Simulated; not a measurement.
# Which form of Ga2O3 under pressure?

These are results of DFT PBE, scalar-relativistic, plane waves, PAW, not measurements. All cells share a 420 eV cutoff and Γ-centred k meshes spaced at most about 0.3 Å⁻¹ (2π included). No spin polarisation.

All energies are static (0 K, no zero-point motion). All cells are relaxed at this level.

```
form     space group                                   conventional cell  V (Å³/atom)  E over A (meV/atom)
   A   C2/m (No. 12)  a = 12.454 Å, b = 3.083 Å, c = 5.878 Å, β = 103.7°        10.96                    0
   B  R-3c (No. 167)                           a = 5.057 Å, c = 13.623 Å        10.06                   30
```

**Question.** Estimate the pressure at which B overtakes A in enthalpy, neglecting compression.

**Answer.** With H = E + PV and fixed volumes, the enthalpies cross at P = ΔE/(V_A − V) for a denser form of volume V). For B: 0.030 eV / 0.90 Å³ = 0.0333 eV/Å³ = 5.3 GPa. (1 eV/Å³ = 160.2 GPa.) The more open form is usually the softer one, so ΔV shrinks under load and the true crossing tends to lie higher; dense phases that weren't computed may step in before it.

**Question.** How much more entropy per atom would B need to be favoured over A at 300 K and zero pressure?

**Answer.** ΔS = ΔE/T = 0.030 eV / 300 K, and with k_B = 8.617×10⁻⁵ eV/K that is 1.2 k_B per atom. Vibrational entropies of polymorphs differ by a few tenths of k_B per atom as a rule, so this is out of reach.

Origin: A, reached from a Materials Project cell; B, reached from a cell as deposited in COD, among other starts. Shaken at random and relaxed again, B came back.
